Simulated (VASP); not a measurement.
The system is TaCuN2.

```xyz
4
Lattice="1.5680 0.9053 5.8127 -1.5680 0.9053 5.8127 0.0000 -1.8106 5.8127" Properties=species:S:1:pos:R:3 pbc="T T T"
Ta    0.0000    0.0000    8.7190
Cu    0.0000    0.0000    0.0000
N     0.0000    0.0000   15.3629
N     0.0000    0.0000    2.0751
```

```yaml
Program: VASP 6.6.1
Task: relaxation of cell and atoms
Functional: r2SCAN
Potentials_or_basis: VASP PAW PBE potentials, release 64 (Ta_pv, Cu, N)
Cutoff: 600 eV
k_mesh: 8 × 8 × 8
Occupations: gaussian, width 0.02 eV
Spin: no spin polarisation
```

At the start: pressure 22.7 GPa; volume 12.38 Å³/atom.

**Question.** Where does the relaxation end?

**Answer.** Over 12 steps the energy falls by 395.6 meV/atom and the volume is 12.43 Å³/atom (+0.5 %); space group R-3m (No. 166, to 0.05 Å).

The path:
```csv
step,energy change (eV),largest force (eV/Å),pressure (GPa),volume (Å³)
1,0.0000,6.8377,22.66,49.51
2,0.7932,3.9564,-31.17,63.01
3,-1.2108,1.3727,-13.98,54.69
4,-1.2140,1.5841,-12.73,54.43
5,-1.4972,0.9780,4.21,48.96
6,-1.5422,0.0853,-1.27,50.29
7,-1.5762,0.4128,1.84,49.47
8,-1.5772,0.3470,1.37,49.59
9,-1.5799,0.0800,-1.66,50.04
10,-1.5818,0.0837,-0.47,49.86
11,-1.5823,0.0234,0.13,49.70
12,-1.5823,0.0024,-0.03,49.73
```

Final structure:
```
Ta Cu N
1.0
     1.57187    0.90752    5.81044
    -1.57187    0.90752    5.81044
     0.00000   -1.81503    5.81044
Ta Cu N
1 1 2
Direct
  0.50000 0.50000 0.50000
  0.00000 0.00000 0.00000
  0.89385 0.89385 0.89385
  0.10615 0.10615 0.10615
```

Caveat: the PAW data sets were made with another functional, which shifts forces and pressure a little.

Time and hardware: the r2SCAN cell relaxation behind this (4 atoms in its input) took 65 min (wall time) on 2 MPI ranks of AMD EPYC 9R45 (Zen 5). Command: `mpirun -np 2 vasp_std > vasp.out`. The host was shared with other jobs, which can slow a run.
